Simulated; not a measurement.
## Run times of several calculations on Al2O3 with Br replacing O

Al2O3 with Br replacing O, cell charge +1. Cell: 40 atoms, space group P1, a = 6.953 Å, b = 8.667 Å, c = 8.588 Å, α = 47.52°, β = 66.83°, γ = 65.64°.

All runs are DFT with the program on 1 thread of Arm Neoverse V2 (aarch64; 8 cores open to the job, memory cap 3.0 GiB, no GPU), a shared host.

Task: Rank the runs by wall time, shortest first.
A. single point, PBE, 420 eV, 3×3×3 k-points, smearing 0.01 eV
B. relaxation of the ions, PBE, 420 eV, 3×3×3 k-points, smearing 0.01 eV
C. single point at relaxed positions, r2SCAN, 500 eV, 3×3×3 k-points, smearing 0.01 eV

Result: A (1.9 min, 0.92 GiB), C (3.6 min, 1.7 GiB), B (7.7 min, 1 GiB).
